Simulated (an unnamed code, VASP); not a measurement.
# NaI: VASP beside the unnamed code

Wanted: the spread between two codes on one cell, functional and k mesh. The cell is taken from a series of runs on this material, whose earlier steps may have relaxed, scaled, displaced or heated it; both programs get it as it stands.

Program: the unnamed code. Level of theory: plane waves, with VASP 6.6.1 beside it; PBEsol. Results are calculated unless marked as measured.

## (1) The starting structure

The structure is cubic, space group Fm-3m (No. 225). The conventional cell has a = 6.401 Å, b = 6.401 Å, c = 6.401 Å, α = 90.00°, β = 90.00°, γ = 90.00°. Na has 6 I at 3.20 Å nearest. Nearest to I lie 6 Na at 3.20 Å. Farther neighbours and most contacts between anions are not listed.

## (2) the unnamed code: single point, PBEsol

The unnamed code runs on its PAW soft_1 files.

With cell and atoms fixed, the geometry can't cause a difference; cores, projectors, grids and the points listed under the comparison can.

Input file input.yaml:

```yaml
crystal:
  lattice:
    - [0.0, 3.2004870248, 3.2004870248]
    - [3.2004870248, 0.0, 3.2004870248]
    - [3.2004870248, 3.2004870248, 0.0]
  atoms:
    - { symbol: Na, position: [0.0, 0.0, 0.0] }
    - { symbol: I, position: [0.5, 0.5, 0.5] }
kpoints:
  mp_grid: { grid: [6, 6, 6] }
  band_path:
    path:
      - [[0.0, 0.0, 0.0], [0.5, 0.0, 0.5], [0.5, 0.25, 0.75], [0.375, 0.375, 0.75], [0.0, 0.0, 0.0], [0.5, 0.5, 0.5], [0.625, 0.25, 0.625], [0.5, 0.25, 0.75], [0.5, 0.5, 0.5], [0.375, 0.375, 0.75]]
      - [[0.625, 0.25, 0.625], [0.5, 0.0, 0.5]]
    npoints: 6
scf:
  occupations: { method: fixed }
  n_extra_bands: 6
hamiltonian:
  xc: pbesol
  pseudopotentials: { kind: paw, paw: { folder: soft_1 }, xc_functional: pbe }
output:
  optics:
    e_range: [0, 14]
    de: 0.025
    sigma: 0.1
    nscf_kmesh: { grid: [10, 10, 10] }
    kdotp_interpolation: "on"
    bands: { spectra_wanted_up_to: 14 }
  write_bands: true
```

Command:

```bash
> dft run input.yaml --threads 4 --pin off --max-ram 8192MiB --backend cpu --events-out ev --progress --plain --runs-dir out
```

Numbers of over 12 decimals in the logs are rounded to 6 here.

The program printed:

```text
scf.n_extra_bands = 6 over 13 filled bands (N_el = 26.0): the run solves 19 bands
Engine: dft, x86_64-unknown-linux-gnu
Pseudopotentials: kind: paw
Pseudopotential: Na, paw, valence charge 9, recommended cutoff 420 eV (normal), soft_1/Na.paw
Pseudopotential: I, paw, valence charge 17, recommended cutoff 420 eV (normal), soft_1/I.paw
Functional definition: PBEsol
  exchange = pbesol_x
  correlation = pbesol_c
Crystal: 2 atoms, lattice volume = 65.566 Å³
Basis set: ecut = 420 eV, 1243 PW (Γ)
Bands: 19, of which v1, the nominal top of the filled ones, is band 13 counted from 1 (12 counted from 0)
Symmetry: 48 space group operations
Space group: Fm-3m (ITA 225), of the structure as read, at distance tolerance 4.0e-5 Å
k-points: 16 of 216
Non-local potential: Na, projectors of the file, l = 0: 3, l = 1: 2, l = 2: 1
Non-local potential: I, projectors of the file, l = 0: 2, l = 1: 2, l = 2: 2, l = 3: 1
PAW form: soft (Blöchl's): semilocal exchange-correlation on the pseudo side does not see the compensation charge
PAW frozen core: Na, regenerated for the run's functional, and the local potential with it (the file was generated under x = pbe(κ = 0.804, μ = 0.219515), c = pbe(β = 0.066725))
PAW frozen core: I, regenerated for the run's functional, and the local potential with it (the file was generated under x = pbe(κ = 0.804, μ = 0.219515), c = pbe(β = 0.066725))
PAW one-centre angular grid: Na, 110 points (default); XC on 64 Gauss nodes
PAW one-centre angular grid: I, 590 points (default); XC on 64 Gauss nodes
Initial density: superposition of atomic densities (chi_scale 0.1, normalization cell, long waves kept (reshape's long-wave potential 0.00 eV rms))
Initial wavefunctions: pseudopotential atomic-orbital guess
Functional: x = pbesol(κ = 0.804, μ = 0.123457), c = pbesol(β = 0.046)
SCF iter   1: F=—  HF=-8911.944222 eV  |F-HF|=—  |Δ(HF+E_count)|=         —  Δρ=6.10e-2  dr2=2.35e0  ethr=3.10e-3  ⟨swp⟩=4.9  Hψ=1377  notcnv=0  defer=60
preconditioner: auto → none  [insulator: Δε(μ)=2.484 eV  Ē_g=11.120 eV  n_scr=14 (ndim 8)  ℏωp=13.0 eV  f_vac=0.003  ε∞_Penn≈2.4]
SCF iter   2: F=—  HF=-8910.790590 eV  |F-HF|=—  |Δ(HF+E_count)|=    1.15e0  Δρ=1.17e-2  dr2=9.55e-2  ethr=3.10e-3  ⟨swp⟩=3.0  Hψ=755  notcnv=0  defer=55
SCF iter   3: F=—  HF=-8910.776109 eV  |F-HF|=—  |Δ(HF+E_count)|=   1.45e-2  Δρ=4.90e-3  dr2=1.30e-2  ethr=3.67e-4  ⟨swp⟩=2.7  Hψ=480  notcnv=0  defer=60
SCF iter   4: F=—  HF=-8910.779169 eV  |F-HF|=—  |Δ(HF+E_count)|=   3.06e-3  Δρ=1.04e-3  dr2=9.61e-4  ethr=5.02e-5  ⟨swp⟩=2.7  Hψ=540  notcnv=0  defer=61
SCF iter   5: F=—  HF=-8910.779116 eV  |F-HF|=—  |Δ(HF+E_count)|=   5.23e-5  Δρ=1.62e-4  dr2=1.40e-5  ethr=3.70e-6  ⟨swp⟩=2.9  Hψ=503  notcnv=0  defer=60
SCF iter   6: F=—  HF=-8910.779122 eV  |F-HF|=—  |Δ(HF+E_count)|=   5.15e-6  Δρ=1.32e-5  dr2=6.97e-8  ethr=5.40e-8  ⟨swp⟩=2.0  Hψ=339  notcnv=0  defer=60
SCF iter   7: F=—  HF=-8910.779129 eV  |F-HF|=—  |Δ(HF+E_count)|=   7.39e-6  Δρ=1.54e-6  dr2=8.24e-10  ethr=2.68e-10  ⟨swp⟩=2.0  Hψ=512  notcnv=0  defer=58
SCF iter   8: F=—  HF=-8910.779129 eV  |F-HF|=—  |Δ(HF+E_count)|=   1.31e-9  Δρ=1.40e-7  dr2=1.63e-11  ethr=3.17e-12  ⟨swp⟩=3.0  Hψ=458  notcnv=0  defer=58
SCF iter   9: F=-8910.779129 eV  HF=-8910.779129 eV  |F-HF|=0.00e0  |Δ(HF+E_count)|=  5.46e-12  Δρ=2.70e-8  dr2=4.57e-13  ethr=1.00e-12  ⟨swp⟩=11.1  Hψ=1509  notcnv=0
SCF 1 converged in 9 iterations: F = -8910.779129 eV  dr2 = 4.57e-13
  greatest PAW one-centre occupation: 0.999 electrons in one spin orbital (limit 2), on the Na atom at site 0 (counted from 0), in its partial waves of l = 0
NSCF: frozen V_eff on 62 k-points
NSCF: frozen V_eff on 47 k-points
[...]
output.optics: what the bands over the 33 summed would add to eps1, eps2 and the energy-loss function is held between a lower and an upper bound (7 Lanczos steps). eps1, eps2 and their loss function (loss_summed_bands) are given on every row as the summed bands alone make them. Along an axis, on a row where the two bounds hold the loss function to about 1 % of the greater of itself and 0.5 % of |1/eps|, its cell (loss_completed) is given, with the completed eps1 and eps2 that it is formed of (a cell that is left empty reads nan in the table and null in the record). The two bounds hold it so along every axis on all 561 rows up to 14.000 eV. [rest of the remark cut]
SCF converged after 9 iterations
Free energy (F): -8910.779129 eV
Harris-Foulkes:  -8910.779129 eV  (|F-HF|=0.00e0)
Internal energy: -8910.779129 eV  (E = F + TS)
E sigma→0 (E₀):  -8910.779129 eV
Fermi energy:    3.270186 eV
--- Per-component energies (eV) ---
  E_band       = -606.925859
  E_kinetic    = 273.107182
  E_local      = -3642.284250  (includes V_loc(G=0)·N_el)
  E_nonlocal   = 397.501731
  E_hartree    = 1476.001980
  E_xc         = -143.724320
  E_vxc        = -158.183178  (∫ρ·V_xc dr)
  E_paw        = -4988.660177  (= ΣΔE_a)
  E_vpaw       = -429.068846  (= ΣTr[D̂ρ^β])
  E_aug_tail   = -0.002432  (compensation charges beyond the density's cutoff)
  E_ewald      = -2283.185673
  E_core_change = 0.466830  (= ΣΔE_core)
  E_smearing   = -0.000000  (= −TS)
  E_closure    = 0.000000  (closes the sum)
  Σ components = -8910.779129   (vs F -8910.779129, Δ=0.00e0)
--- Band table (eV; the first three rows and the last of 16) ---
  k-point 0: bands = [... 9 lower, -7.8791, 3.2702, 3.2702, 3.2702, 6.8671, 11.1482, 11.1482, 11.1482, ... 2 higher]
  k-point 1: bands = [... 9 lower, -7.7978, 2.4781, 3.1879, 3.1879, 7.7071, 10.6434, 11.3576, 11.3576, ... 2 higher]
  k-point 2: bands = [... 9 lower, -7.6244, 1.3816, 3.0351, 3.0351, 8.2784, 10.9573, 10.9573, 11.3536, ... 2 higher]
  k-point 15: bands = [... 9 lower, -7.4399, 1.4696, 2.0752, 2.3139, 8.6477, 9.6513, 11.8349, 11.9387, ... 2 higher]
```

Run time: 9.7 s. Hardware: 4 threads of AMD EPYC 7R43 (Zen 3), shared host; peak memory 0.75 GiB.

The column dr2 measures how far the density is from self-consistency, as an energy; F and HF (Harris–Foulkes) agree once it is small.

## (3) VASP: single point, PBEsol

The same cell, functional and mesh now go to VASP, with its own data sets.

Lines of VASP's logs that name or quote its potential files are left out.

Input file INCAR:

```
PREC = Accurate ; ENCUT = 520
EDIFF = 1E-6 ; ISMEAR = 0
SIGMA = 0.01 ; LREAL = F
LASPH = T ; NELM = 60
ALGO = Normal ; ISIF = 2
LWAVE = F ; LCHARG = F
GGA = PS ; NBANDS = 14
```

Input file POSCAR:

```
NaI
1.0
    0.0000000000      3.2004870248      3.2004870248
    3.2004870248      0.0000000000      3.2004870248
    3.2004870248      3.2004870248      0.0000000000
Na I
1 1
Direct
    0.0000000000      0.0000000000      0.0000000000
    0.5000000000      0.5000000000      0.5000000000
```

Input file KPOINTS:

```
Automatic mesh
0
Gamma
  6 6 6
```

PAW data sets: Na_pv and I (PBE family, release 64).

Command:

```bash
> mpirun -np 1 vasp_std > vasp.out
```

The program printed:

```text
[banner, memory and clock lines left out]
POSCAR found type information on POSCAR NaI
 POSCAR found :  2 types and       2 ions
|                                                                             |
|                                                                             |
|     You enforced a specific xc type in the INCAR file but a different       |
|     [... a line on the potential file left out ...]
|     I HOPE YOU KNOW WHAT YOU ARE DOING!                                     |
|                                                                             |

 LDA part: xc-table for (Slater+PW92), standard interpolation
 POSCAR, INCAR and KPOINTS ok, starting setup
 FFT: planning ... GRIDC
 FFT: planning ... GRID_SOFT
 FFT: planning ... GRID
 WAVECAR not read
 entering main loop
N       E                     dE             d eps       ncg     rms          rms(c)
DAV:   1     0.850983131678E+02    0.85098E+02   -0.65862E+03   448   0.893E+02
DAV:   2     0.952196333285E+00   -0.84146E+02   -0.79074E+02   474   0.226E+02
DAV:   3    -0.556673006846E+01   -0.65189E+01   -0.64693E+01   568   0.605E+01
DAV:   4    -0.573211319924E+01   -0.16538E+00   -0.16534E+00   592   0.992E+00
DAV:   5    -0.573599817559E+01   -0.38850E-02   -0.38849E-02   606   0.140E+00    0.143E+00
DAV:   6    -0.567870866158E+01    0.57290E-01   -0.62562E-02   544   0.190E+00    0.931E-01
DAV:   7    -0.566878207430E+01    0.99266E-02   -0.51776E-02   556   0.142E+00    0.525E-01
DAV:   8    -0.566969354384E+01   -0.91147E-03   -0.33775E-03   532   0.564E-01    0.919E-02
DAV:   9    -0.566965836511E+01    0.35179E-04   -0.12814E-04   562   0.128E-01    0.211E-02
DAV:  10    -0.566966337592E+01   -0.50108E-05   -0.18876E-05   562   0.483E-02    0.600E-03
DAV:  11    -0.566966384136E+01   -0.46544E-06   -0.23948E-06   544   0.155E-02
   1 F= -.56696638E+01 E0= -.56696638E+01  d E =-.406645E-71
```

Hardware: 1 MPI rank of an x86-64 processor (model not recorded), shared host.

Parts of OUTCAR (step 3):

```text
 ion  position               nearest neighbor table
   1  0.000  0.000  0.000-
   2  0.500  0.500  0.500-

----------------------------------------------------------------------------------------

  volume of cell :      65.5659

  direct lattice vectors                    reciprocal lattice vectors
     0.000000000  3.200487025  3.200487025    -0.156226223  0.156226223  0.156226223
     3.200487025  0.000000000  3.200487025     0.156226223 -0.156226223  0.156226223
     3.200487025  3.200487025  0.000000000     0.156226223  0.156226223 -0.156226223

 Following reciprocal coordinates:
            Coordinates               Weight
  0.000000  0.000000  0.000000      1.000000
  0.166667  0.000000  0.000000      8.000000
  0.333333  0.000000  0.000000      8.000000
  0.500000  0.000000  0.000000      4.000000
  0.166667  0.166667  0.000000      6.000000
  0.333333  0.166667  0.000000     24.000000
  0.500000  0.166667  0.000000     24.000000
 -0.333333  0.166667  0.000000     24.000000
 -0.166667  0.166667  0.000000     12.000000
  0.333333  0.333333  0.000000      6.000000
  0.500000  0.333333  0.000000     24.000000
 -0.333333  0.333333  0.000000     12.000000
  0.500000  0.500000  0.000000      3.000000
  0.500000  0.333333  0.166667     24.000000
 -0.333333  0.333333  0.166667     24.000000
 -0.333333  0.500000  0.166667     12.000000
   k-points           NKPTS =     16   k-points in BZ     NKDIM =     16   number of bands    NBANDS=     14
   number of dos      NEDOS =    301   number of ions     NIONS =      2
   total plane-waves  NPLWV =  46656
   dimension x,y,z NGX =    36 NGY =   36 NGZ =   36
   dimension x,y,z NGXF=    72 NGYF=   72 NGZF=   72
   ions per type =               1   1
   NGX,Y,Z   is equivalent  to a cutoff of  13.22, 13.22, 13.22 a.u.
   NGXF,Y,Z  is equivalent  to a cutoff of  26.45, 26.45, 26.45 a.u.
 SYSTEM =  unknown system
   PREC   = accura    normal or accurate (medium, high low for compatibility)
   ISTART =      0    job   : 0-new  1-cont  2-samecut
   ICHARG =      2    charge: 1-file 2-atom 10-const
[...]
k-point     3 :       0.3333    0.0000    0.0000
  band No.  band energies     occupation
      1     -21.2603      2.00000
      2     -21.2557      2.00000
      3     -21.2557      2.00000
      4      -9.9354      2.00000
      5      -0.9398      2.00000
      6       0.7183      2.00000
      7       0.7183      2.00000
      8       5.9543      0.00000
      9       8.6112      0.00000
     10       8.6112      0.00000
     11       9.0259      0.00000
     12      11.0855      0.00000
     13      11.2438      0.00000
     14      11.2438      0.00000

 k-point     4 :       0.5000    0.0000    0.0000
  band No.  band energies     occupation
      1     -21.2620      2.00000
      2     -21.2558      2.00000
      3     -21.2558      2.00000
      4      -9.8419      2.00000
      5      -1.3863      2.00000
      6       0.6468      2.00000
      7       0.6468      2.00000
      8       5.9069      0.00000
      9       8.3535      0.00000
     10       8.3535      0.00000
     11       9.8965      0.00000
     12      11.1806      0.00000
     13      13.3414      0.00000
     14      13.3414      0.00000

 k-point     5 :       0.1667    0.1667    0.0000
  band No.  band energies     occupation
      1     -21.2568      2.00000
      2     -21.2559      2.00000
      3     -21.2559      2.00000
      4     -10.0845      2.00000
      5       0.1650      2.00000
      6       0.7230      2.00000
      7       0.7230      2.00000
      8       5.6998      0.00000
      9       7.7404      0.00000
     10       8.9795      0.00000
     11       9.4525      0.00000
     12       9.4525      0.00000
     13      11.0464      0.00000
     14      13.0394      0.00000

------------------------ aborting loop because EDIFF is reached ----------------------------------------

  FORCE on cell =-STRESS in cart. coord.  units (eV):
  Direction    XX          YY          ZZ          XY          YZ          ZX
  --------------------------------------------------------------------------------------
  augment     4.44961     4.44961     4.44961     0.00001     0.00001     0.00001
  -------------------------------------------------------------------------------------
  Total        0.0245932      0.0245932      0.0245932      0.0000000      0.0000000     -0.0000000
  in kB        0.6009619      0.6009619      0.6009619      0.0000000      0.0000000     -0.0000000
  external PRESSURE =       0.6009619 kB  Pullay stress =       0.0000000 kB

 VOLUME and BASIS-vectors are now :
 -----------------------------------------------------------------------------
  energy-cutoff  :      520.00
  volume of cell :       65.57
      direct lattice vectors                 reciprocal lattice vectors
     0.000000000  3.200487025  3.200487025    -0.156226223  0.156226223  0.156226223
     3.200487025  0.000000000  3.200487025     0.156226223 -0.156226223  0.156226223
     3.200487025  3.200487025  0.000000000     0.156226223  0.156226223 -0.156226223

 POSITION                                       TOTAL-FORCE (eV/Angst)
 -----------------------------------------------------------------------------------
      0.00000      0.00000      0.00000        -0.000000     -0.000000     -0.000000
      3.20049      3.20049      3.20049         0.000000      0.000000      0.000000
 -----------------------------------------------------------------------------------
    total drift:                                0.000000      0.000000      0.000000

  FREE ENERGIE OF THE ION-ELECTRON SYSTEM (eV)
  ---------------------------------------------------
  free  energy   TOTEN  =        -5.6696638414 eV

  energy  without entropy=       -5.6696638414  energy(sigma->0) =       -5.66966384

[... 11 further parts left out ...]
```

The run ends at a pressure of 0.06 GPa.

## (4) Differences

Known differences besides the potentials themselves: fixed occupations in the unnamed code, narrow Gaussian smearing in VASP; the data sets hold 26 valence electrons in the unnamed code (on its PAW soft_1 files) and 14 in VASP; the cutoff is 420 eV in the unnamed code and 520 eV in VASP; the unnamed code makes its cores anew for this functional, VASP keeps those of its PBE data sets. Total energies have different zeros and are not compared.

The two programs side by side:

```
              quantity  unnamed  VASP  difference
gap on the k mesh (eV)   3.597  3.593      +0.004
```

A gap on the mesh is an upper bound, since the band edges may lie between its points.

## (5) Outcome

```
difference in gap on the k mesh (single point, PBEsol) : 0.0042 eV
```

**Reading.** The difference in gap on the k mesh is 0.0042 eV (single point, PBEsol), within the 0.08 eV picked in this series as the mark of a large difference. The data sets hold unlike numbers of valence electrons (26 in the unnamed code and 14 in VASP), so part of the differences may come from the potentials. How closely two codes agree says nothing of how well the functional describes the real material.

[Lines on the potential files, build, host, timing and source positions are cut from VASP's logs without a mark.]

[Logs are printed without paths, hosts, clocks, repeated set-up lines and the standing remarks that a program may print on its own settings, such as how far it seeks lower states.]

[Hosts, paths, dates, database ids (printed as entryN), source tags and the programs' standing remarks are cut or masked in the printed files.]

[VASP runs that did not converge can be left out without a line of their own.]
